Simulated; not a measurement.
Property card for SnS2

All numbers below come from DFT PBEsol, scalar-relativistic, plane waves, PAW.

Settings: cutoff 420 eV, Γ-centred mesh 6×6×6 on the computed 6-atom cell, Gaussian smearing of 0.02 eV; no spin polarisation.

The structure is relaxed at this level of theory with its symmetry kept. This form isn't the usual stable structure of the compound.

```
Sn S
1.0
    -2.89181    2.89181    4.97618
     2.89181   -2.89181    4.97618
     2.89181    2.89181   -4.97618
Sn S
2 4
Direct
  0.75000 0.25000 0.50000
  0.00000 0.00000 0.00000
  0.87500 0.86973 0.49473
  0.13027 0.62500 0.00527
  0.37500 0.38027 0.50527
  0.61973 0.12500 0.99473
```

| Item | Value |
| --- | --- |
| Space group | I-42d (No. 122) |
| Volume per atom | 27.74 Å³ |
| Formation energy from the elements' standard states (uncorrected) | -0.301 eV/atom |
| Kohn–Sham band gap | 1.74 eV, direct at Γ |
| Löwdin character of the top 1 eV of the valence band | S 3p 95 % |
| Löwdin character of the lowest 1 eV of the conduction band | S 3p 53 %, Sn 5s 33 % |
| Electron masses at the edge by Cartesian direction of the standard setting (m_e; degenerate bands sorted by energy; no spin-orbit coupling) | x: 0.30; y: 0.30; z: 0.30 |
| Hole masses at the edge by Cartesian direction of the standard setting (m_e; degenerate bands sorted by energy; no spin-orbit coupling) | x: 1.1; y: 1.1; z: 0.28 |
| Bulk modulus | 10.0 GPa |
| Its pressure derivative | 6.8 |
| Electronic dielectric constant xx, yy, zz of the standard setting (independent particles) | 7.1, 7.1, 6.8 |
| Bader charges (e) | Sn (2 in the cell) 1.42, S (4 in the cell) -0.71 |

Cost: 12 runs of about 38 core-minutes in all, on Arm Neoverse N1 (shared hosts).